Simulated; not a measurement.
# TiSe2: the effect of functional

TiSe2:

```
Se Ti
1.0
     3.48821    0.00000    0.00000
    -1.74411    3.02088    0.00000
     0.00000    0.00000    5.92285
Se Ti
2 1
Direct
  0.66667 0.33333 0.74480
  0.33333 0.66667 0.25520
  0.00000 0.00000 0.00000
```

The cell isn't the ideal one: volume scaled by 0.96.

Alike in all runs:

* Program: an electronic-structure code
* Task: single point
* Potentials or basis: all-electron LAPW, scalar-relativistic
* Basis error allowed: 0.002 eV/atom
* k mesh: 9 × 9 × 5
* Occupations: fermi-dirac, width 0.05 eV
* Spin: no spin polarisation

| functional | cutoff | pressure (GPa) | largest force (eV/Å) |
| --- | --- | --- | --- |
| LDA | 256 eV (chosen from the basis error) | -1.4 | 0.13 |
| PBEsol | 256 eV (chosen from the basis error) | ? | ? |
| r2SCAN | 257 eV (chosen from the basis error) | 4.8 | 0.28 |

Question: What does the run with functional PBEsol give?

Answer: Pressure 1.2 GPa; largest force 0.33 eV/Å.

Caveats: this functional lacks dispersion, which binds the layers, so the pressure and a relaxed spacing across them are unreliable (some runs).

Wall-clock times with 3 atoms in the input: LDA single point, 3.8 s; PBEsol single point, 4.1 s; r2SCAN single point, 4.8 s. They ran on 2 threads of AMD EPYC 9R45 (Zen 5). Each time covers all that its run computed. The hosts were shared with other jobs. The program was a development build.
